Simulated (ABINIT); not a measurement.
# CuPd (Cmmm) in ABINIT: relaxation of cell and atoms with LDA

Aim: the relaxation of cell and atoms of CuPd with LDA.

Everything below comes from runs of ABINIT 10.8.3 (patched build). Logs are shortened: lines on timing, memory, paths and dates and some standing lists are left out, and cuts for length are marked. The log counts tension as positive stress, the text compression.

## 1. Starting point

Symmetry: Cmmm, No. 65, orthorhombic system. Conventional cell: a = 3.035 Å, b = 4.394 Å, c = 4.188 Å, α = 90.00°, β = 90.00°, γ = 90.00°. Pd (site symmetry mmm) has 4 Cu at 2.59 Å and 4 Pd at 2.67 Å as nearest neighbours. Around Cu (site symmetry mmm) lie 4 Pd at 2.59 Å and 4 Cu at 2.67 Å.

The cell comes from a database or a generator and needn't be the stable form of this composition.

## 2. Relaxation of cell and atoms, LDA

File run.abi:

```
# Pseudopotentials
pp_dirpath "./"
pseudos "Pd.LDA_PW-JTH.xml, Cu.LDA_PW-JTH.xml"

# Structure
acell 3*1.0
rprim
     2.8673324715    -4.1516716040     0.0000000000
     2.8673324715     4.1516716040     0.0000000000
     0.0000000000     0.0000000000     7.9141711202
ntypat 2
znucl 46 29
natom 2
typat 1 2
xred
     0.5000000000     0.5000000000     0.5000000000
     0.0000000000     0.0000000000     0.0000000000
chkprim 0
chksymtnons 0
tolsym 1.0e-6

# Plane-wave basis
ecut 707.496042 eV
pawecutdg 48.0
pawovlp -1

# k points
kptopt 1
ngkpt 8 8 5
nshiftk 1
shiftk 0.0 0.0 0.0

# Exchange and correlation
ixc 7

# Bands and occupations
nband 23
occopt 3
tsmear 0.05 eV

# SCF cycle
nstep 100
tolvrs 1.0e-9

# Output
iomode 3
prtwf 0
prtden 0
prteig 0
prtebands 0
enunit 2

# Relaxation
ionmov 2
ntime 60
tolmxf 0.0001
optcell 2
dilatmx 1.08
ecutsm 0.5
```

Potentials or basis: JTH PAW LDA v2.0.

Launch:

```sh
abinit run.abi > log 2>&1
```

run.abo:

```text
.Version 10.8.3 of ABINIT
 Symmetries : space group Cm m m (# 65); Bravais oC (1-face-center ortho.)
================================================================================
 Values of the parameters that define the memory need of the present run
     intxc =       0    ionmov =       2      iscf =      17    lmnmax =      18
     lnmax =       6     mgfft =      40  mpssoang =       3    mqgrid =    3001
     natom =       2  nloc_mem =       2    nspden =       1   nspinor =       1
    nsppol =       1      nsym =       8    n1xccc =       1    ntypat =       2
    occopt =       3   xclevel =       1
       mpw =        1514          nfft =       29160          nkpt =          63
 PAW method is used; the additional fine FFT grid is defined by:
   mgfftf=        54    nfftf =     69984
================================================================================
================================================================================

--------------------------------------------------------------------------------
------------- Echo of variables that govern the present computation ------------
--------------------------------------------------------------------------------
 -outvars: echo values of preprocessed input variables --------
            acell      1.0000000000E+00  1.0000000000E+00  1.0000000000E+00 Bohr
              amu      1.06420000E+02  6.35460000E+01
          chkprim           0
      chksymtnons           0
          dilatmx      1.08000000E+00
             ecut      2.60000000E+01 Hartree
           ecutsm      5.00000000E-01 Hartree
           enunit           2
           ionmov           2
                       outvar_i_n : Printing only first  50 k-points.
              ixc           7
                       outvar_i_n : Printing only first  50 k-points.
         kptrlatt        8    0    0      0    8    0      0    0    5
          kptrlen      3.95708556E+01
            natom           2
            nband          23
            ngfft          27      27      40
          ngfftdg          36      36      54
             nkpt          63
            nstep         100
             nsym           8
            ntime          60
           ntypat           2
                       prtocc : prtvol=0, do not print more k-points.
           occopt           3
          optcell           2
        pawecutdg      4.80000000E+01 Hartree
          pawovlp     -1.0000000000E+00
           prtden           0
        prtebands           0
           prteig           0
            prtwf           0
            rprim      2.8673324715E+00 -4.1516716040E+00  0.0000000000E+00
                       2.8673324715E+00  4.1516716040E+00  0.0000000000E+00
                       0.0000000000E+00  0.0000000000E+00  7.9141711202E+00
          spgroup          65
           tolmxf      1.00000000E-04
           tolsym      1.00000000E-06
           tolvrs      1.00000000E-09
[... 1525 lines left out ...]
 frms,max,avg= 0.0000000E+00 0.0000000E+00   0.000E+00  0.000E+00  0.000E+00 e/A
 length scales=  4.913298398183  4.913298398183  7.969667963172 bohr
              =  2.600005540921  2.600005540921  4.217366661713 angstroms
 Fermi (or HOMO) energy (hartree) =   0.36513   Average Vxc (hartree)=  -0.46672
 Eigenvalues (hartree) for nkpt=  63  k points:
 kpt#   1, nband= 23, wtk=  0.00313, kpt=  0.0000  0.0000  0.0000 (reduced coord)
  -3.71960   -2.72504   -2.17039   -2.16971   -2.16697   -1.46543   -1.46202   -1.45889
   0.05759    0.16455    0.23282    0.24840    0.26383    0.27948    0.29459    0.30201
   0.30674    0.34057    0.36451    0.38041    0.60428    0.98376    1.06650
      occupation numbers for kpt#   1
   2.00000    2.00000    2.00000    2.00000    2.00000    2.00000    2.00000    2.00000
   2.00000    2.00000    2.00000    2.00000    2.00000    2.00000    2.00000    2.00000
   2.00000    2.00000    1.16492    0.00049    0.00000    0.00000    0.00000
 prteigrs : prtvol=0 or 1, do not print more k-points.

 Fermi (or HOMO) energy (eV) =   9.93560   Average Vxc (eV)= -12.69997
 Eigenvalues (   eV  ) for nkpt=  63  k points:
 kpt#   1, nband= 23, wtk=  0.00313, kpt=  0.0000  0.0000  0.0000 (reduced coord)
-101.21545  -74.15217  -59.05943  -59.04091  -58.96638  -39.87649  -39.78360  -39.69837
   1.56713    4.47766    6.33526    6.75936    7.17906    7.60507    8.01630    8.21799
   8.34671    9.26741    9.91896   10.35161   16.44325   26.76943   29.02089
 prteigrs : prtvol=0 or 1, do not print more k-points.

--- !EnergyTerms
iteration_state     : {dtset: 1, itime: 13, icycle: 1, }
comment             : Components of total free energy in Hartree
kinetic             :  2.42487002771096E+01
hartree             :  5.59655381947186E+01
xc                  : -7.04186068115949E+00
Ewald energy        : -2.23437502245429E+02
psp_core            :  1.73423662355199E+01
local_psp           : -1.52534500240440E+02
PAW spherical_terms : -4.17250170783617E+01
internal            : -3.27182275538042E+02
'-kT*entropy'       : -3.89784393229615E-04
total_energy        : -3.27182665322436E+02
total_energy_eV     : -8.90309387907833E+03
...

--- !EnergyTermsDC
iteration_state     : {dtset: 1, itime: 13, icycle: 1, }
comment             : '"Double-counting" decomposition of free energy'
band_energy         : -2.91127284526411E+01
Ewald energy        : -2.23437502245429E+02
psp_core            :  1.73423662355199E+01
xc_dc               : -5.44747481974338E+01
PAW spherical_terms : -3.74996775170615E+01
internal            : -3.27182290177046E+02
'-kT*entropy'       : -3.89784393229615E-04
total_energy_dc     : -3.27182679961439E+02
total_energy_dc_eV  : -8.90309427742591E+03
...

--- !EnergyTermsWithPAWCore
iteration_state     : {dtset: 1, itime: 13, icycle: 1, }
comment             : 'Components of total free energy, including PAW core contributions'
Total energy        : -6.69375690810289E+03
Total energy DC     : -6.69375692274190E+03
Total energy (eV)   : -1.82146404663091E+05
Total energy DC (eV): -1.82146405061439E+05
...

 Cartesian components of stress tensor (hartree/bohr^3)
  sigma(1 1)= -5.13174164E-08  sigma(3 2)=  0.00000000E+00
  sigma(2 2)= -7.57106970E-07  sigma(3 1)=  0.00000000E+00
  sigma(3 3)=  9.13898392E-07  sigma(2 1)=  0.00000000E+00

-Cartesian components of stress tensor (GPa)         [Pressure= -1.0344E-03 GPa]
- sigma(1 1)= -1.50981052E-03  sigma(3 2)=  0.00000000E+00
- sigma(2 2)= -2.22748561E-02  sigma(3 1)=  0.00000000E+00
- sigma(3 3)=  2.68878190E-02  sigma(2 1)=  0.00000000E+00

== END DATASET(S) ==============================================================
================================================================================

 -outvars: echo values of variables after computation  --------
            acell      4.9132983982E+00  4.9132983982E+00  7.9696679632E+00 Bohr
           etotal     -3.2718267996E+02
            fcart     -0.0000000000E+00 -0.0000000000E+00 -0.0000000000E+00
                      -0.0000000000E+00 -0.0000000000E+00 -0.0000000000E+00
            rprim      5.3076717278E-01 -8.4751767433E-01  0.0000000000E+00
                       5.3076717278E-01  8.4751767433E-01  0.0000000000E+00
                       0.0000000000E+00  0.0000000000E+00  1.0000000000E+00
           strten     -5.1317416414E-08 -7.5710696998E-07  9.1389839182E-07
                       0.0000000000E+00  0.0000000000E+00  0.0000000000E+00
           xangst      1.3799975902E+00 -9.6413773750E-18  2.1086833309E+00
                       0.0000000000E+00  0.0000000000E+00  0.0000000000E+00
             xred      5.0000000000E-01  5.0000000000E-01  5.0000000000E-01
                       0.0000000000E+00  0.0000000000E+00  0.0000000000E+00
 Calculation completed.
```

It took 23 min on 1 thread of Arm Neoverse V1, shared host; peak memory 0.16 GiB.

What came out:

```yaml
Free_energy: -8903.0943 eV
Relaxed_volume: 12.82 Å³/atom
Relaxed_cell: a = 2.600 Å, b = 2.600 Å, c = 4.217 Å, α = 90.00°, β = 90.00°, γ = 115.89°
Space_group_after_relaxing_to_0.05_Å: Cmmm (No. 65)
Energy_gained_by_relaxing: 59.2 meV/atom
Ionic_steps: 13
Pressure_after_relaxing: 0.0 GPa
Band_gap_on_the_k_mesh: none (metal or under the smearing width)
```

The path:
| step | energy change (eV) | largest force (eV/Å) | pressure (GPa) | volume (Å³) |
| --- | --- | --- | --- | --- |
| 1 | 0.0000 | 0.0000 | -13.80 | 27.92 |
| 2 | -0.0797 | 0.0000 | -7.82 | 26.76 |
| 3 | -0.1080 | 0.0000 | 1.58 | 25.42 |
| 4 | -0.1090 | 0.0000 | -0.11 | 25.63 |
| 5 | -0.1091 | 0.0000 | -0.04 | 25.62 |
| 6 | -0.1116 | 0.0000 | 2.20 | 25.35 |
| 7 | -0.1094 | 0.0000 | 4.88 | 25.08 |
| 8 | -0.1148 | 0.0000 | 1.99 | 25.39 |
| 9 | -0.1171 | 0.0000 | 1.38 | 25.47 |
| 10 | -0.1175 | 0.0000 | 0.18 | 25.64 |
| 11 | -0.1185 | 0.0000 | -0.01 | 25.65 |
| 12 | -0.1185 | 0.0000 | 0.00 | 25.65 |
| 13 | -0.1185 | 0.0000 | 0.00 | 25.65 |

Final structure:
```
Pd Cu
1.0
     1.38000   -2.20355    0.00000
     1.38000    2.20355    0.00000
     0.00000    0.00000    4.21737
Pd Cu
1 1
Direct
  0.50000 0.50000 0.50000
  0.00000 0.00000 0.00000
```

Levels at points of the mesh, in eV from the Fermi level:
| k point | band 15 | band 16 | band 17 | band 18 | band 19 | band 20 | band 21 | band 22 |
| --- | --- | --- | --- | --- | --- | --- | --- | --- |
| (0.00, 0.00, 0.00) | -1.92 | -1.72 | -1.59 | -0.67 | -0.02 | 0.42 | 6.51 | 16.83 |
| (0.50, 0.00, 0.00) | -1.79 | -1.35 | -1.22 | 0.12 | 1.34 | 3.16 | 9.53 | 10.24 |
| (0.50, 0.50, 0.00) | -1.10 | -0.38 | -0.33 | -0.27 | 0.50 | 5.53 | 7.62 | 8.14 |

Caveat: the atomic spheres overlap.
